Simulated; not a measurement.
# CsH on a mismatched substrate

The calculation used DFT PBE, scalar-relativistic, plane waves, PAW. Settings: 420 eV cutoff, 6×6×6 k-mesh, Gaussian smearing of 0.02 eV, no spin polarisation.

The relaxed crystal:

```yaml
crystal:
  lattice:
    - [3.85375, 0.00000, 0.00000]
    - [0.00000, 3.85375, 0.00000]
    - [0.00000, 0.00000, 3.85375]
  atoms:
    - { symbol: Cs, position: [0.00000, 0.00000, 0.00000] }
    - { symbol: H, position: [0.50000, 0.50000, 0.50000] }
```

The a-b plane is strained alike in both directions, as on a substrate, while c and the atoms relax within the symmetry that the strain leaves. Stress is positive in compression; energies are free energies at the smearing used, per atom.

```tsv
strain (%)	c (Å)	σ in plane (GPa)	ΔE (meV/atom)
-4.5	3.8457	2.10	15.27
-3.0	3.8472	1.30	6.56
-1.5	3.8505	0.61	1.61
+0.0	3.8537	0.01	0.00
+1.5	3.8602	-0.50	1.36
+3.0	3.8658	-0.95	5.37
+4.5	3.8772	-1.33	11.75
```

Get the biaxial modulus twice, from the stresses and from the energies of the innermost pair.

From stress: M = −Δσ/Δε = (0.61 − (-0.50)) / 0.030 = 37 GPa. Two in-plane directions each store σε/2, so the energy density is Mε²: M = (mean ΔE)/(V ε²) = 1.48 meV / (28.617 Å³ × 0.015²) × 0.16022 GPa Å³/meV = 37 GPa. The two agree.

How well does Mε², with M from the stresses, predict the outermost points?

13.4 meV predicted against 15.3 computed at -4.5 %; 13.4 meV predicted against 11.7 computed at +4.5 %. Compression costs more than stretching, the usual sign of bonds that stiffen as they shorten.

How does c respond, and up to what thickness can a film with 1 % or 2 % misfit stay coherent on a thick substrate?

c grows with the plane (ε_c = 0.08 ε), an auxetic response; the isotropic formula r = 2ν/(1 − ν) gives ν = -0.04. A film of thickness h stores Mε²h per area, 3.7 mJ/m² per nm at 1 %. The Matthews–Blakeslee balance for pure edge misfit dislocations, h = b/(8πf(1 + ν)) × (ln(h/b) + 1), with b taken as the in-plane vector a = 3.85 Å, solved by iteration, gives 6.0 nm at f = 1 % and 2.2 nm at 2 %. This is an isotropic estimate in which the moduli cancel; the real Burgers vector, glide system, anisotropy and slow kinetics can shift it by a factor of a few, mostly upward.

This CsCl-type form isn't the usual stable structure of the compound.

Cost: 14 of the runs behind this (inputs of 2 atoms) took 0.56 to 4.6 s of wall time each (median 2.4 s), on one thread (processor not recorded). For example: PBE single point, 0.56 s; PBE cell relaxation (6 runs), 3.3 to 4.6 s each. The times give a sense of scale, and aren't a controlled comparison. The program was a development build.
